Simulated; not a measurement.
Runs of the program on LaTe. It takes space group Fm-3m (No. 225, cubic). The conventional cell has a = 6.436 Å, b = 6.436 Å, c = 6.436 Å, α = 90.00°, β = 90.00°, γ = 90.00°. La (site symmetry m-3m) is surrounded by 6 Te at 3.22 Å. Te (site symmetry m-3m) is surrounded by 6 La at 3.22 Å.

```tsv
task	level	spin	cell	k mesh	cutoff (eV)	points for each segment of the path	gap on the mesh (eV)	pressure (GPa)	relaxed volume (Å³/atom)
band structure	PBEsol	SOC, no magnetisation	as given	5 × 5 × 5	420	14	none	(a)	-
band structure	RPBE	off	as given	7 × 7 × 7	420	14	none	2.9	-
band structure	BLYP	off	as given	7 × 7 × 7	420	14	none	5.0	-
relaxation of cell and atoms	BLYP	off	relaxed	7 × 7 × 7	420	-	none	0.0	36.35
band structure	revPBE	off	as given	7 × 7 × 7	420	14	none	2.5	-
relaxation of cell and atoms	revPBE	off	relaxed	7 × 7 × 7	420	-	none	0.0	34.83
relaxation of cell and atoms	RPBE	off	relaxed	7 × 7 × 7	420	-	none	0.0	35.11
band structure	r2SCAN	off	as given	7 × 7 × 7	500	14	none	(b)	-
```

Alike in all rows: potentials or basis built-in PAW; smearing fermi-dirac 0.05 eV.

Estimate the missing entries.

(a) -1.3; (b) 1.7.

Caveats: the PAW data sets come from PBE, with cores solved anew for the run's functional, which leaves a small shift of forces and pressure; spin-orbit coupling is left out, which moves the levels of the heavy elements (some runs); the plane-wave basis is chosen anew once the cell has moved, so the energies of steps on either side of that aren't comparable (some runs); the magnetic or orbital state may not be the lowest (some runs).

A k mesh can miss the band edges, and rows without SOC leave out spin-orbit coupling on La, Te.

A gap of «none» marks a metal or a gap under the smearing width.

Runs at the PBE level aren't shown here.

Cost: 8 timed runs behind this (inputs of 2 atoms) needed 2.2 to 34 s of wall time each (median 4.2 s), on 2 threads of Arm Neoverse V2. For example: RPBE band structure, 2.2 s; BLYP band structure, 2.2 s; revPBE cell relaxation, 4.2 s; RPBE cell relaxation, 4.2 s; r2SCAN band structure, 7 s; PBEsol band structure with spin-orbit coupling, 34 s. Each time covers all that its run computed. The hosts were shared with other jobs. The program was a development build.
